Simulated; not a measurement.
## FeCo$_{3}$: a faulty run and its cure

The input below was meant for crystalline FeCo$_{3}$, with PBEsol, plane waves and PAW.

```yaml
crystal:
  lattice:
    - [3.53570262, 0.0, 0.0]
    - [0.0, 3.53570262, 0.0]
    - [0.0, 0.0, 3.53570262]
  atoms:
    - { symbol: Fe, position: [0.0, 0.0, 0.0], spin: 2.85 }
    - { symbol: Co, position: [0.5, 0.5, 0.0], spin: 1.83 }
    - { symbol: Co, position: [0.5, 0.0, 0.5], spin: 1.83 }
    - { symbol: Co, position: [0.0, 0.5, 0.5], spin: 1.83 }
basis:
  ecutwfc: 420
kpoints:
  mp_grid: { grid: [12, 12, 12] }
hamiltonian:
  xc: pbesol
scf:
  occupations: { method: gaussian, width: 0.1 }
  max_iter: 3
output:
  forces: true
  stress: true
  eigenvalues: true
  populations: true
magnetization:
  spin_polarized: true
```

Command:

```bash
dft run input.yaml --threads 1 --pin off --max-ram 2560MiB --backend cpu --events-out ev --progress --plain --runs-dir out
```

The program printed (HF is the Harris–Foulkes energy, dr2 the density residual in eV):

```text
Pseudopotential: Fe, paw, valence charge 16, recommended cutoff 420 eV (normal)
Pseudopotential: Co, paw, valence charge 17, recommended cutoff 420 eV (normal)
Crystal: 4 atoms, lattice volume = 44.201 Å³
Basis set: ecut = 420 eV, 847 PW (Γ), exchange–correlation on 48×48×48 points (8 copies of the dense FFT grid, shifted against one another)
Bands: 46, of which v1, the nominal top of the filled ones, is band 34 counted from 1 (33 counted from 0)
Symmetry: 48 space group operations
Space group: Pm-3m (ITA 221), of the structure as read, at distance tolerance 3.5e-5 Å
k-points: 84 of 1728
PAW frozen core: Fe, regenerated for the run's functional, and the local potential with it (the file was generated under x = pbe(κ = 0.804, μ = 0.2195), c = pbe(β = 0.0667))
PAW frozen core: Co, regenerated for the run's functional, and the local potential with it (the file was generated under x = pbe(κ = 0.804, μ = 0.2195), c = pbe(β = 0.0667))
Initial density: superposition of atomic densities
Starting moments: Σ|m| = 8.34 μB on 4 of 4 sites
SCF iter   1: HF=-19727.344503 eV  Δρ=8.79e-2 (↑7.29e-2 ↓8.79e-2) dr2=6.09e0  dr2_m=2.73e-1  M=7.236 μB ∫|m|=7.433 μB
spin=Collinear: Kerker preconditioning applied to the charge; magnetization (m = ρ↑ − ρ↓) channel mixes plain (no charge-response kernel on spin).
SCF iter   2: HF=-19725.240667 eV  Δρ=4.54e-2 (↑1.66e-2 ↓4.54e-2) dr2=4.40e-1  dr2_m=3.39e-1  M=7.757 μB ∫|m|=8.023 μB
SCF iter   3: HF=-19726.188191 eV  Δρ=2.20e-2 (↑2.20e-2 ↓1.83e-2) dr2=3.78e-2  dr2_m=1.41e-1  M=7.720 μB ∫|m|=8.053 μB
Error: did not converge after 3 iterations: onsite_residual = 1.82e-1 (threshold 1.00e-7), under the density mixer `msr1`, which `scf.mixing.algorithm: auto` chose by the deck's other keys (type `scf.mixing.algorithm: msr1` to keep it); raise `scf.max_iter`, which need not help a stalled SCF …
```

**Question.** Which fault does the input hold?
A. A total moment locked at a wrong value
B. A relaxation cut at too few steps
C. Too few SCF iterations allowed
D. Two atoms' positions swapped
E. One k-point for a metal

**Answer.** C. The limit came before the density residual met its threshold. The cure is a higher or no limit.

Fix (which also takes the starting moments of the reference run):

```diff
 crystal:
   atoms:
-    - { symbol: Fe, position: [0.0, 0.0, 0.0], spin: 2.85 }
-    - { symbol: Co, position: [0.5, 0.5, 0.0], spin: 1.83 }
-    - { symbol: Co, position: [0.5, 0.0, 0.5], spin: 1.83 }
-    - { symbol: Co, position: [0.0, 0.5, 0.5], spin: 1.83 }
+    - { symbol: Fe, position: [0.0, 0.0, 0.0], spin: 2.89 }
+    - { symbol: Co, position: [0.5, 0.5, 0.0], spin: 1.87 }
+    - { symbol: Co, position: [0.5, 0.0, 0.5], spin: 1.87 }
+    - { symbol: Co, position: [0.0, 0.5, 0.5], spin: 1.87 }
 scf:
-  max_iter: 3
```

With the mended input the run converges and gives a pressure of -8.48 GPa, no gap, site moments (μB) Fe +2.59, Co +1.66 (×3).

The mended run took 32 s on 1 thread of Oxide Virtual Turin-like Processor (Zen 5), on a shared host, peak memory 0.64 GiB.